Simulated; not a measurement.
A 6-atom cell of TaAlO4 (Cmmm) from a materials database was relaxed with 3 functionals, cell and atoms free, the symmetry of the start kept (meshes: PBE 6×6×8, r2SCAN 6×6×8, PBEsol 6×6×8). No spin polarisation and no zero-point or thermal motion.

The PBE result:
Space group Cmmm (No. 65). a = 6.437 Å, b = 6.591 Å, c = 3.002 Å, α = 90.00°, β = 90.00°, γ = 90.00°
```
atom  site  symmetry       x       y       z
  Ta    2a       mmm  0.0000  0.0000  0.0000
  Al    2c       mmm  0.5000  0.0000  0.5000
   O    4g       2mm  0.6917  0.0000  0.0000
   O    4j       m2m  0.5000  0.7001  0.5000
```

The symmetry is Cmmm (No. 65, orthorhombic); conventional cell a = 6.437 Å, b = 6.591 Å, c = 3.002 Å, 10.61 Å³ an atom. Ta is surrounded by 6 O at 1.98–2.00 Å; Al is surrounded by 6 O at 1.94–1.98 Å; O is surrounded by 2 Al at 1.94 Å and 1 Ta at 1.98 Å; O is surrounded by 1 Al at 1.98 Å and 2 Ta at 2.00 Å.

(1) What lattice does PBEsol give?

(2) How does the cell change with r2SCAN?

(3) Held at the r2SCAN cell, what mean stress does PBE find, and does its sign point to its own minimum?

Results:

(1) a = 6.385 Å, b = 6.516 Å, c = 2.981 Å; the volume differs by -2.6 % from PBE's. Ta is surrounded by 6 O at 1.97–1.98 Å; Al is surrounded by 6 O at 1.93–1.95 Å; O is surrounded by 2 Al at 1.93 Å and 1 Ta at 1.97 Å (further sites aren't listed).

(2) a = 6.380 Å, b = 6.496 Å, c = 2.987 Å; the volume differs by -2.8 % from PBE's. Ta is surrounded by 6 O at 1.97–1.99 Å; Al is surrounded by 6 O at 1.93–1.94 Å; O is surrounded by 2 Al at 1.93 Å and 1 Ta at 1.97 Å (further sites aren't listed).

(3) Yes. PBE +6.60 GPa, and its relaxed volume is +2.9 % from r2SCAN's. Compression counts positive, so a positive stress asks for a larger cell.

Wall times with 6 atoms in the input: PBE band structure, 4.1 s; PBE relaxation, 18 s; PBEsol relaxation, 27 s; r2SCAN relaxation, 30 s. They ran on 4 threads of AMD EPYC (Zen 3). Launch command: `dft run input.yaml --threads 4 --pin off --max-ram 6451MiB --backend cpu --events-out ev --progress --plain --runs-dir out`. Each time covers all that its run computed. The hosts were shared with other jobs. The program was a development build.
